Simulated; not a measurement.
# NaF with oxygen replacing F: Gradients around a point defect

Defect: oxygen replacing F, cell charge -1, 54 atoms; a supercell of NaF (rock salt type, Fm-3m) built from a Materials Project structure (computed, not necessarily an observed phase), with the ions relaxed around the defect (PBE).

Space group Fm-3m (No. 225); a = 13.7154 Å.

| site | Wyckoff | site symmetry | x | y | z |
| --- | --- | --- | --- | --- | --- |
| Na1 | 32f | .3m | 0.3344 | 0.8344 | 0.8344 |
| Na2 | 24e | 4m.m | 0.5000 | 0.0000 | 0.8398 |
| Na6 | 48h | m.m2 | 0.8335 | 0.1665 | 0.0000 |
| Na27 | 4a | m-3m | 0.0000 | 0.5000 | 0.5000 |
| O | 4b | m-3m | 0.5000 | 0.0000 | 0.0000 |
| F29 | 48i | m.m2 | 0.6701 | 0.1701 | 0.0000 |
| F32 | 32f | .3m | 0.8333 | 0.1667 | 0.1667 |
| F42 | 24e | 4m.m | 0.0000 | 0.5000 | 0.3337 |

One atom of each set is listed; the run and its k-mesh use a cell of 54 atoms with edges of 9.70, 9.70, 9.70 Å.

Level of theory: DFT, PBE, plane waves and PAW, scalar-relativistic, 420 eV cutoff, Γ-centred 3×3×3 k-points, Fermi–Dirac smearing 0.01 eV, cell charge -1.

Conventions: |V_zz| ≥ |V_yy| ≥ |V_xx|, η = (V_xx − V_yy)/V_zz, C_Q = eQV_zz/h.

Moments used: Q(17O) = -25.58 mb; Q(23Na) = 104.0 mb. A dash for C_Q marks nuclei without such a moment.

(1) What gradients do the nuclei at and around the defect feel?

Results:

(1) The run is not spin-polarised.

```
site  atoms alike  distance (Å)  to the next image (Å)  V_zz (10²¹ V/m²)     η  C_Q (MHz)
   O            1          0.00                   9.70              0.00     –          0
 Na2            6          2.20                   8.29             -1.63  0.00      -4.10
 F29           12          3.30                   6.40             -0.74  0.14          –
 Na1            8          3.93                   6.87              0.10  0.00      0.255
 F42            6          4.58                   7.23             0.029  0.00          –
 Na6           12          5.11                   5.11              0.21  0.60      0.534
 F32            8          5.60                   5.60              0.20  0.00          –
Na27            1          6.86                   6.86              0.00     –          0
```

In the pure host every site is cubic and has no gradient, so all of these come from the defect and its images; values under about 0.05 can also be noise of the relaxation.

The impurity has 6 Na at 2.20 Å.

The defect repeats with the cell of 54 atoms, so it feels its images. Na6, F32 and Na27 lie about as near to a second image as to the first, so V_zz and η there (zeros too) aren't those beside a lone defect. The relaxation keeps the site symmetry m-3m of the start, so the impurity can't leave its site; a start off the site could end lower. A uniform background compensates the cell's charge.

The run behind this (54 atoms in its input) took 1.9 min of wall time on one thread of AMD EPYC 9R14 (Zen 4), with a peak memory of 1.7 GiB. Command: `dft run input.yaml --threads 1 --pin off --max-ram 3072MiB --backend cpu --events-out ev --progress --plain --runs-dir out`. The machine was shared, and the program was a development build.
